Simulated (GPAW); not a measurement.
# Ti3Nb (Pm-3m) in GPAW: reference runs

How does Ti3Nb come out in PBEsol? The cell is run as given and disturbed.

Program: GPAW 26.7.0. These are calculated values, not measurements. Logs are shortened: lines on timing, memory, paths and dates and some standing lists are left out, and cuts for length are marked. The log counts tension as positive stress, the text compression.

## 1. The structure

It takes space group Pm-3m (No. 221, cubic). The conventional cell has a = 4.133 Å, b = 4.133 Å, c = 4.133 Å, α = 90.00°, β = 90.00°, γ = 90.00°. Nb (site symmetry m-3m) has 12 Ti at 2.92 Å as nearest neighbours. Around Ti (site symmetry 4/mmm) lie 4 Nb at 2.92 Å and 8 Ti at 2.92 Å.

The cell comes from a database or a generator and needn't be the stable form of this composition.

## 2. Single point, PBEsol

run.py

```python
from ase import Atoms
from ase.dft.bandgap import bandgap
from ase.io import write
from ase.units import Bohr, GPa
from gpaw import GPAW, PW, setup_paths
from gpaw.elf import elf_from_dft_calculation

setup_paths.insert(0, '.')

atoms = Atoms(['Nb', 'Ti', 'Ti', 'Ti'],
              cell=[[4.133433, 0.0, 0.0],
                    [0.0, 4.133433, 0.0],
                    [0.0, 0.0, 4.133433]],
              scaled_positions=[[0.0, 0.0, 0.0],
                                [0.5, 0.5, 0.0],
                                [0.5, 0.0, 0.5],
                                [0.0, 0.5, 0.5]],
              pbc=True)

calc = GPAW(mode=PW(600),
            xc='PBEsol',
            kpts={'size': (7, 7, 7), 'gamma': True},
            occupations={'name': 'fermi-dirac', 'width': 0.05},
            nbands=45,
            convergence={'density': 1e-05, 'energy': 1e-05},
            maxiter=150,
            txt='gpaw.txt')
atoms.calc = calc
energy = atoms.get_potential_energy()
forces = atoms.get_forces()
stress = atoms.get_stress()
calc.write('gs.gpw')
write('result.traj', atoms)
print(f'Energy: {energy:.6f} eV')
print('Forces (eV/A):')
print(forces.round(4))
print('Stress (GPa):', (stress / GPa).round(3))
print('Fermi level:', round(calc.get_fermi_level(), 4), 'eV')
print(f'Gap: {bandgap(calc)[0]:.4f} eV, direct: {bandgap(calc, direct=True)[0]:.4f} eV')

# fields on the real-space grid
write('density.cube', atoms, data=calc.get_pseudo_density() * Bohr**3)
write('potential.cube', atoms, data=calc.get_electrostatic_potential())
write('elf.cube', atoms, data=elf_from_dft_calculation(calc).data)
```

Potentials or basis: PAW data sets generated in the run's folder for this functional, pw.

Launch:

```
gpaw-setup -f PBEsol Nb Ti
OMP_NUM_THREADS=1 python run.py
```

gpaw.txt:

```text
__  _  _
 | _ |_)|_||  |
 |__||  | ||/\| - 26.7.0

Input parameters:
  mode=PW(ecut=600.0),
  convergence={'density': 1e-05, 'energy': 1e-05},
  kpts=MonkhorstPack(size=(7, 7, 7), gamma=True),
  maxiter=150,
  nbands=45,
  occupations=Occupations(name='fermi-dirac', width=0.05),
  xc=XC(name='PBEsol')

Diagonalizing LCAO Hamiltonian
Converting LCAO to pw mode
    .---------.
   /|         |
  / |         |
 *  |         |
 | Ti         |
 |  .---------.
 | /  Tii    /
 |/         /
 Nb--------*

Atoms  # Å, Bohr magnetons
|   | symbol |        x |        y |        z |    initial magnetic moments |
|---|--------|----------|----------|----------|-----------------------------|
| 0 |     Nb | 0.000000 | 0.000000 | 0.000000 | ( 0.0000,  0.0000,  0.0000) |
| 1 |     Ti | 2.066717 | 2.066717 | 0.000000 | ( 0.0000,  0.0000,  0.0000) |
| 2 |     Ti | 2.066717 | 0.000000 | 2.066717 | ( 0.0000,  0.0000,  0.0000) |
| 3 |     Ti | 0.000000 | 2.066717 | 2.066717 | ( 0.0000,  0.0000,  0.0000) |

Unit cell  # Å
| periodic |        x |        y |        z |  lengths |    angles |
|----------|----------|----------|----------|----------|-----------|
|      yes | 4.133433 | 0.000000 | 0.000000 | 4.133433 | 90.000000 |
|      yes | 0.000000 | 4.133433 | 0.000000 | 4.133433 | 90.000000 |
|      yes | 0.000000 | 0.000000 | 4.133433 | 4.133433 | 90.000000 |

Number of symmetries: 48
Symmetry operations  # r_c * U_cc + t_c -> r_c
|    | kind |            matrix            |
|----|------|------------------------------|
|  0 |  E   |  1, 0, 0,  0, 1, 0,  0, 0, 1 |
|  1 |  σ   |  1, 0, 0,  0, 1, 0,  0, 0,-1 |
|  2 |  σ   |  1, 0, 0,  0, 0, 1,  0, 1, 0 |
|  3 |  C4  |  1, 0, 0,  0, 0, 1,  0,-1, 0 |
|  4 |  C4  |  1, 0, 0,  0, 0,-1,  0, 1, 0 |
|  5 |  σ   |  1, 0, 0,  0, 0,-1,  0,-1, 0 |
|  6 |  σ   |  1, 0, 0,  0,-1, 0,  0, 0, 1 |
|  7 |  C2  |  1, 0, 0,  0,-1, 0,  0, 0,-1 |
|  8 |  σ   |  0, 1, 0,  1, 0, 0,  0, 0, 1 |
|  9 |  C2  |  0, 1, 0,  1, 0, 0,  0, 0,-1 |
| 10 |  C3  |  0, 1, 0,  0, 0, 1,  1, 0, 0 |
| 11 |  S6  |  0, 1, 0,  0, 0, 1, -1, 0, 0 |
| 12 |  S6  |  0, 1, 0,  0, 0,-1,  1, 0, 0 |
| 13 |  C3  |  0, 1, 0,  0, 0,-1, -1, 0, 0 |
| 14 |  C4  |  0, 1, 0, -1, 0, 0,  0, 0, 1 |
| 15 |  S4  |  0, 1, 0, -1, 0, 0,  0, 0,-1 |
| 16 |  C3  |  0, 0, 1,  1, 0, 0,  0, 1, 0 |
| 17 |  S6  |  0, 0, 1,  1, 0, 0,  0,-1, 0 |
| 18 |  σ   |  0, 0, 1,  0, 1, 0,  1, 0, 0 |
| 19 |  C4  |  0, 0, 1,  0, 1, 0, -1, 0, 0 |
| 20 |  C2  |  0, 0, 1,  0,-1, 0,  1, 0, 0 |
| 21 |  S4  |  0, 0, 1,  0,-1, 0, -1, 0, 0 |
| 22 |  S6  |  0, 0, 1, -1, 0, 0,  0, 1, 0 |
| 23 |  C3  |  0, 0, 1, -1, 0, 0,  0,-1, 0 |
| 24 |  S6  |  0, 0,-1,  1, 0, 0,  0, 1, 0 |
| 25 |  C3  |  0, 0,-1,  1, 0, 0,  0,-1, 0 |
| 26 |  C4  |  0, 0,-1,  0, 1, 0,  1, 0, 0 |
| 27 |  σ   |  0, 0,-1,  0, 1, 0, -1, 0, 0 |
| 28 |  S4  |  0, 0,-1,  0,-1, 0,  1, 0, 0 |
| 29 |  C2  |  0, 0,-1,  0,-1, 0, -1, 0, 0 |
| 30 |  C3  |  0, 0,-1, -1, 0, 0,  0, 1, 0 |
| 31 |  S6  |  0, 0,-1, -1, 0, 0,  0,-1, 0 |
| 32 |  C4  |  0,-1, 0,  1, 0, 0,  0, 0, 1 |
| 33 |  S4  |  0,-1, 0,  1, 0, 0,  0, 0,-1 |
| 34 |  S6  |  0,-1, 0,  0, 0, 1,  1, 0, 0 |
| 35 |  C3  |  0,-1, 0,  0, 0, 1, -1, 0, 0 |
| 36 |  C3  |  0,-1, 0,  0, 0,-1,  1, 0, 0 |
| 37 |  S6  |  0,-1, 0,  0, 0,-1, -1, 0, 0 |
| 38 |  σ   |  0,-1, 0, -1, 0, 0,  0, 0, 1 |
| 39 |  C2  |  0,-1, 0, -1, 0, 0,  0, 0,-1 |
| 40 |  σ   | -1, 0, 0,  0, 1, 0,  0, 0, 1 |
| 41 |  C2  | -1, 0, 0,  0, 1, 0,  0, 0,-1 |
| 42 |  C2  | -1, 0, 0,  0, 0, 1,  0, 1, 0 |
| 43 |  S4  | -1, 0, 0,  0, 0, 1,  0,-1, 0 |
[... 68 lines left out ...]
    |   4s |  2.000 |     -58.318 |    1.323 |
    |   5s |  1.000 |      -4.011 |    1.323 |
    |   4p |  6.000 |     -34.497 |    1.323 |
    |   5p |  0.000 |      -1.086 |    1.323 |
    |   4d |  4.000 |      -3.056 |    1.244 |
    |    d |        |      24.155 |    1.244 |

    Using partial waves for Nb as LCAO basis

  Ti:
    name:    Titanium
    Z:       22.0
    valence: 12
    core:    10
    charge:  0.0  # [|e|]
    compensation charges:
      type: gauss
      rc: 0.38  # [Å]
      lmax: 2
    cutoffs:
      filter: 2.23  # [Å]
      core: 1.02  # [Å]
    projectors
    | kind |    occ | energy [eV] | rcut [Å] |
    |------|--------|-------------|----------|
    |   3s |  2.000 |     -62.441 |    1.270 |
    |   4s |  2.000 |      -4.477 |    1.270 |
    |   3p |  6.000 |     -38.776 |    1.058 |
    |   4p |  0.000 |      -1.449 |    1.058 |
    |   3d |  2.000 |      -4.275 |    1.058 |
    |    d |        |      22.937 |    1.058 |

    Using partial waves for Ti as LCAO basis

Reference energy: -173441.854941  # eV

eigensolver:
  PPCG
  Converge bands: occupied
  niter=2

density mixing:
  MSR1-Mixer
  Pratt-step length: 0.05
  Maximum mixing coefficient: 0.75
  Old densities: 10
  SVD Regularization: 0.005
  Good broyden scale: 1.0
  Trust region scale: 1.0
  Backstep threshold: 4.0
  History deletion threshold: 6.0
  Fourier metric: weight=20.0, sigma=0.015

occupation numbers:
  Fermi-Dirac:
    width: 0.0500  # eV

poisson solver:
  ecut: 4800.0  # eV

xc functional:
  name: PBEsol with 2 nearest neighbor stencil

convergence criteria:
[... 6 lines left out ...]
|iter     | |      energy | eigst |  dens |
|---------|-|-------------|-------|-------|
|iter:   1| |  -34.305237 | +0.06 |       |
|iter:   2| |  -33.685730 | -2.12 | -1.14 |
|iter:   3| |  -32.330170 | -1.07 | -1.17 |
|iter:   4| |  -32.199382 | -1.83 | -1.59 |
|iter:   5| |  -32.194046 | -2.86 | -1.97 |
|iter:   6| |  -32.196309 | -3.24 | -2.17 |
|iter:   7| |  -32.196294 | -4.87 | -3.20 |
|iter:   8| |  -32.196314c| -5.91 | -3.79 |
|iter:   9| |  -32.196317c| -6.82 | -4.22 |
|iter:  10| |  -32.196317c| -7.58c| -5.09c|

Converged in 10 steps
Energy contributions relative to reference atoms: (reference = -173441.854941)

Energy contributions:
  Kinetic:           9.251417
  Coulomb:         -14.235495
  Zero:              0.042246
  External:          0.000000
  Xc:              -27.227200
  Entropy:          -0.054572
  Spinorbit:         0.000000
  ----------------------------
  Free energy:     -32.223603
  Extrapolated:    -32.196317

dipole moment: (-28.354271, -28.354271, -28.354271)  # |e|*Ang

Fermi level: 9.065
Eigenvalues  # (at kpt = [0.000, 0.000, 0.000])
| band index |      eig [eV] | occ [0-2] |
|------------|---------------|-----------|
|          0 |       -47.431 |     2.000 |
|        ... |               |           |
|         15 |       -21.387 |     2.000 |
|         16 |         2.930 |     2.000 |
|         17 |         5.824 |     2.000 |
|         18 |         5.824 |     2.000 |
|         19 |         6.505 |     2.000 |
|         20 |         6.890 |     2.000 |
[... 8 lines left out ...]
|         29 |        12.039 |     0.000 |
|         30 |        12.039 |     0.000 |
|        ... |               |           |
|         44 |        20.820 |     0.000 |

No gap
No difference between direct/indirect transitions

Forces  # eV/Ang
|        x |        y |        z |
|----------|----------|----------|
| -0.00000 | -0.00000 | -0.00000 |  # Nb   0
|  0.00000 |  0.00000 |  0.00000 |  # Ti   1
|  0.00000 | -0.00000 |  0.00000 |  # Ti   2
|  0.00000 |  0.00000 |  0.00000 |  # Ti   3

Stress tensor  # eV/Ang^3
|        x |        y |        z |
|----------|----------|----------|
| 0.033836 | 0.000000 | 0.000000 |
| 0.000000 | 0.033836 | 0.000000 |
| 0.000000 | 0.000000 | 0.033836 |

# Writing to gs.gpw (mode='')
```

It took 75 s on 1 thread of Intel Xeon at 2.50GHz (Skylake/Cascade Lake), shared host; peak memory 0.21 GiB.

Results:

* Free energy: -32.2236 eV
* Pressure: -5.4 GPa
* Band gap on the k mesh: none (metal or under the smearing width)

Levels at points of the mesh, in eV from the Fermi level:
| k point | band 22 | band 23 | band 24 | band 25 | band 26 | band 27 |
| --- | --- | --- | --- | --- | --- | --- |
| (0.00, 0.00, 0.00) | -2.17 | -2.17 | 0.70 | 0.70 | 0.70 | 2.47 |

## 3. Single point, PBEsol (atoms moved at random, drawn with an rms of 0.05 Å)

Changes to run.py since step 2:

```diff
@@ -3,5 +3,4 @@
 from ase.io import write
-from ase.units import Bohr, GPa
+from ase.units import GPa
 from gpaw import GPAW, PW, setup_paths
-from gpaw.elf import elf_from_dft_calculation
 
@@ -13,6 +12,6 @@
                     [0.0, 0.0, 4.133433]],
-              scaled_positions=[[0.0, 0.0, 0.0],
-                                [0.5, 0.5, 0.0],
-                                [0.5, 0.0, 0.5],
-                                [0.0, 0.5, 0.5]],
+              scaled_positions=[[-0.009619, 0.01413, 0.012447],
+                                [0.488801, 0.491157, -0.001083],
+                                [0.499139, -0.008297, 0.494991],
+                                [-0.012563, 0.508831, 0.498862]],
               pbc=True)
@@ -39,6 +38 @@
 print(f'Gap: {bandgap(calc)[0]:.4f} eV, direct: {bandgap(calc, direct=True)[0]:.4f} eV')
-
-# fields on the real-space grid
-write('density.cube', atoms, data=calc.get_pseudo_density() * Bohr**3)
-write('potential.cube', atoms, data=calc.get_electrostatic_potential())
-write('elf.cube', atoms, data=elf_from_dft_calculation(calc).data)
```

Potentials or basis: PAW data sets generated in the run's folder for this functional, pw.

Launch:

```
gpaw-setup -f PBEsol Nb Ti
OMP_NUM_THREADS=1 python run.py
```

gpaw.txt:

```text
__  _  _
 | _ |_)|_||  |
 |__||  | ||/\| - 26.7.0

Input parameters:
  mode=PW(ecut=600.0),
  convergence={'density': 1e-05, 'energy': 1e-05},
  kpts=MonkhorstPack(size=(7, 7, 7), gamma=True),
  maxiter=150,
  nbands=45,
  occupations=Occupations(name='fermi-dirac', width=0.05),
  xc=XC(name='PBEsol')

Diagonalizing LCAO Hamiltonian
Converting LCAO to pw mode
    .---------.
   /|         |
  / |  Ti     |
 *  |    Ti   |
 |  |       Ti|
 |  .---------.
 | /         /
 |/         /
 *---------Nb

Atoms  # Å, Bohr magnetons
|   | symbol |         x |         y |         z |    initial magnetic moments |
|---|--------|-----------|-----------|-----------|-----------------------------|
| 0 |     Nb | -0.039759 |  0.058405 |  0.051449 | ( 0.0000,  0.0000,  0.0000) |
| 1 |     Ti |  2.020426 |  2.030165 | -0.004477 | ( 0.0000,  0.0000,  0.0000) |
| 2 |     Ti |  2.063158 | -0.034295 |  2.046012 | ( 0.0000,  0.0000,  0.0000) |
| 3 |     Ti | -0.051928 |  2.103219 |  2.062013 | ( 0.0000,  0.0000,  0.0000) |

[... 164 lines left out ...]

Energy contributions:
  Kinetic:           9.590148
  Coulomb:         -14.436810
  Zero:              0.039494
  External:          0.000000
  Xc:              -27.320465
  Entropy:          -0.055775
  Spinorbit:         0.000000
  ----------------------------
  Free energy:     -32.183407
  Extrapolated:    -32.155519

dipole moment: (26.820927, -1.540325, -1.164035)  # |e|*Ang

Fermi level: 9.063
Eigenvalues  # (at kpt = [0.000, 0.000, 0.000])
| band index |      eig [eV] | occ [0-2] |
|------------|---------------|-----------|
|          0 |       -47.429 |     2.000 |
|        ... |               |           |
|         15 |       -21.383 |     2.000 |
|         16 |         2.934 |     2.000 |
|         17 |         5.828 |     2.000 |
|         18 |         5.829 |     2.000 |
|         19 |         6.505 |     2.000 |
|         20 |         6.892 |     2.000 |
[... 8 lines left out ...]
|         29 |        12.035 |     0.000 |
|         30 |        12.058 |     0.000 |
|        ... |               |           |
|         44 |        20.828 |     0.000 |

No gap
No difference between direct/indirect transitions

Forces  # eV/Ang
|        x |        y |        z |
|----------|----------|----------|
|  0.09930 | -0.38294 | -0.41763 |  # Nb   0
| -0.00670 |  0.29356 | -0.04993 |  # Ti   1
| -0.22993 |  0.17332 |  0.27198 |  # Ti   2
|  0.13738 | -0.08382 |  0.19566 |  # Ti   3

Stress tensor  # eV/Ang^3
|         x |         y |         z |
|-----------|-----------|-----------|
|  0.031033 |  0.000194 | -0.000111 |
|  0.000194 |  0.031517 | -0.000263 |
| -0.000111 | -0.000263 |  0.034349 |

# Writing to gs.gpw (mode='')
```

Run time: 12 min. Hardware: 1 thread of Intel Xeon at 2.50GHz (Skylake/Cascade Lake), shared host; peak memory 0.54 GiB.

Results:

- Free energy: -32.1834 eV
- Pressure: -5.2 GPa
- Largest force: 0.575 eV/Å
- Band gap on the k mesh: none (metal or under the smearing width)

Forces in eV/Å, atoms in the order of the input:
```
Nb   0.099 -0.383 -0.418
Ti  -0.007  0.294 -0.050
Ti  -0.230  0.173  0.272
Ti   0.137 -0.084  0.196
```

(Continued in part 2 of 2.)
